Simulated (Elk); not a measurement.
The cell is the one relaxed in the Materials Project (mp-1785), not relaxed further here; entries there can be hypothetical.

A run on PrSb: DFT, PBE, all-electron APW+lo, Dirac cores, scalar-relativistic bands (Elk 11.2.3 with local patches). The input:

```
tasks
  0
  110
  115
  15

xctype
  20

rgkmax
  8.0

gmaxvr
  16.0

lmaxapw
  10

lmaxo
  7

lmaxi
  3

nrmtscf
  2.0

nempty
  8

epspot
  1e-06

epsengy
  1e-05

maxscl
  60

hmaxvr
  6.0

lradstp
  4

swidth
  0.001

mixtype
  0

beta0
  0.8

reducebf
  0.5

spinpol
  .true.

tforce
  .true.

sppath
  './'

avec
  0.00000000000 6.10197936206 6.10197936206
  6.10197936206 0.00000000000 6.10197936206
  6.10197936206 6.10197936206 0.00000000000

atoms
  2
  'Pr.in'
  1
  0.000000000000 0.000000000000 0.000000000000   0.000 0.000 -0.500
  'Sb.in'
  1
  0.500000000000 0.500000000000 0.500000000000   0.000 0.000 0.000

ngridk
  8 8 8
```

Sphere radii set in the species files: Pr 2.80, Sb 2.60 bohr.

Total energy and RMS change of the potential by loop (first and last loops):

```
loop         E (Ha)  RMS ΔV (Ha)
   1  -15664.833565            –
   2  -16141.126094     5.01e+00
   3  -15174.549040     8.95e+00
   4  -15903.106099     8.57e+00
   5  -15654.786193     7.11e+00
  53  -16323.356694     5.30e+00
  54  -14895.291693     1.07e+01
  55  -16331.852167     1.25e+01
  56  -15573.632063     7.06e+00
  57  -16168.110097     4.93e+00
  58  -15161.518430     8.17e+00
  59  -15908.237722     7.72e+00
  60  -15594.404410            –
```

Messages:

```
Warning(linengy): could not find 1 linearisation energies in s.c. loop 3
Warning(rhonorm): total charge density incorrect for s.c. loop 3
 Calculated :    100.4972505
 Required   :    110.0000000
[...]
Warning(linengy): could not find 1 linearisation energies in s.c. loop 1
Warning(rhonorm): total charge density incorrect for s.c. loop 1
 Calculated :    110.4103781
 Required   :    110.0000000
```

**Question.** Did this run give a result to trust?

**Answer.** No. The loop stopped after 60 iterations without meeting its targets: with linear mixing, beta0 = 0.8 the potential runs away or oscillates, and any warnings on linearisation energies follow from that.

Timing: the Elk run behind this (2 atoms in its input) lasted 3.9 min of wall time on one thread (processor not recorded).
